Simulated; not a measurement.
Start of a relaxation, Ni put at a bridge Al-P site (AlP, F-43m (No. 216), (1 1 0) face):

```yaml
crystal:
  lattice:
    - [3.87390, 0.00000, 0.00000]
    - [0.00000, 5.47852, 0.00000]
    - [0.00000, 0.00000, 24.81085]
  atoms:
    - { symbol: Al, position: [0.50000, 0.50000, 0.34259] }
    - { symbol: P, position: [0.00000, 0.25000, 0.34259] }
    - { symbol: Al, position: [0.00000, 0.00000, 0.42066] }
    - { symbol: P, position: [0.50000, 0.75000, 0.42066] }
    - { symbol: Al, position: [0.50000, 0.49928, 0.50177] }
    - { symbol: P, position: [0.00000, 0.25217, 0.49921] }
    - { symbol: Al, position: [0.00000, 0.93001, 0.55960] }
    - { symbol: P, position: [0.50000, 0.72521, 0.58275] }
    - { symbol: Ni, position: [0.75000, 0.32761, 0.58436] }
```

Computed with DFT r2SCAN, scalar-relativistic, plane waves, PAW. Cutoff 500 eV; k points 7×5×1 on the computed 9-atom cell (Γ-centred); Gaussian smearing, width 0.05 eV; collinear spin from starting moments 0 0 0 0 0 0 0 0 2 μB. The cell repeats along c with a dipole correction in the vacuum.

Atoms 1, 2, 3, 4 (counted from 1) are held. The cell is fixed. Force threshold 0.03 eV/Å.

```tsv
step	E − E_final (eV)	largest force (eV/Å)
1	0.981	1.334
2	0.749	0.890
3	0.605	0.467
4	0.538	0.203
5	0.477	0.245
6	0.414	0.285
7	0.339	0.356
8	0.241	0.432
9	0.121	0.412
10	0.017	0.313
11	0.001	0.083
12	0.001	0.063
13	0.000	0.015
```

Problem. What is the final structure?

Solution.
```
CELL_PARAMETERS angstrom
3.87390 0.00000 0.00000
0.00000 5.47852 0.00000
0.00000 0.00000 24.81085
ATOMIC_POSITIONS crystal
Al 0.50000 0.50000 0.34259
P 0.00000 0.25000 0.34259
Al 0.00000 0.00000 0.42066
P 0.50000 0.75000 0.42066
Al 0.49989 0.50868 0.50133
P 0.00005 0.24615 0.49898
Al 0.00031 0.94546 0.56373
P 0.50008 0.71597 0.59111
Ni 0.99982 0.53046 0.56135
```

The end is the local minimum or symmetric point that this start leads to. The slab is only 5.8 Å thick, so the energy isn't converged with thickness.

Cost: 1 run of about 40 core-minutes, on Intel Xeon 6975P-C (Granite Rapids) (shared hosts).